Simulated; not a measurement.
Method: DFT PBE, scalar-relativistic, plane waves, PAW, and for the lanthanide a 4f-in-core norm-conserving potential. All cells share a 630 eV cutoff and Γ-centred k meshes spaced about 0.3 Å⁻¹ or finer (0.25 for metals, 2π included). No spin polarisation.

Relaxed structures of DyZn, with energies over the first row. Coordination counts all near atoms (those within 1.25 times the shortest distance at each site; a plus sign parts nearer from farther groups).

```csv
#,form,sites,V (Å³/atom),coordination,ΔE (meV/atom)
1,"CuPt (L1_1) type, R-3m",Dy 3b; Zn 3a,24.9,"Dy 6+6, Zn 6+6",0
2,P6_3/mmc,Dy 2d; Zn 2b,24.5,"Dy 3, Zn 2",32
```

A further structure, relaxed alike:

```cif
data_structure
_symmetry_space_group_name_H-M 'P 1'
_symmetry_Int_Tables_number 1
_cell_length_a 3.5562
_cell_length_b 3.5562
_cell_length_c 3.5562
_cell_angle_alpha 90.000
_cell_angle_beta 90.000
_cell_angle_gamma 90.000
_cell_volume 44.98
loop_
_atom_site_label
_atom_site_type_symbol
_atom_site_fract_x
_atom_site_fract_y
_atom_site_fract_z
_atom_site_occupancy
Dy1 Dy 0.50000 0.50000 0.50000 1
Zn1 Zn 0.00000 0.00000 0.00000 1
```

**Question.** Place it among the others.

**Answer.** It is the lowest, 217 meV/atom below row 1, with space group Pm-3m (No. 221) and 22.5 Å³/atom; it is of the caesium chloride type. Counting all near atoms, this cell has Dy 8+6, Zn 8+6 and row 1 has Dy 6+6, Zn 6+6. Dy is surrounded by 8 Zn at 3.08 Å and 6 Dy at 3.56 Å; around Zn lie 8 Dy at 3.08 Å and 6 Zn at 3.56 Å.

With atoms moved at random, the further cell came back. Row 1 and row 2 had no clear such test and can be saddle points. The further cell has the structure into which a cell as deposited in COD relaxes. Some structure types and database cells were kept out of the candidates from the start, so a known form may be missing.

The lanthanide is trivalent by construction, without f bands, f moments or other valences.

Wall-clock times, where recorded: PBE cell relaxation (5 runs, 2 to 4 atoms), 28 s to 2.6 min each on one thread; PBE phonon run, 11 min on 3 threads. They ran on Arm Neoverse V1. Launch command of the longest: `dft run input.yaml --threads 3 --pin off --max-ram 8448MiB --backend cpu --events-out ev --progress --plain --runs-dir out`. The times give a sense of scale, and aren't a controlled comparison. The hosts were shared, so the times are rough. The program was a development build.
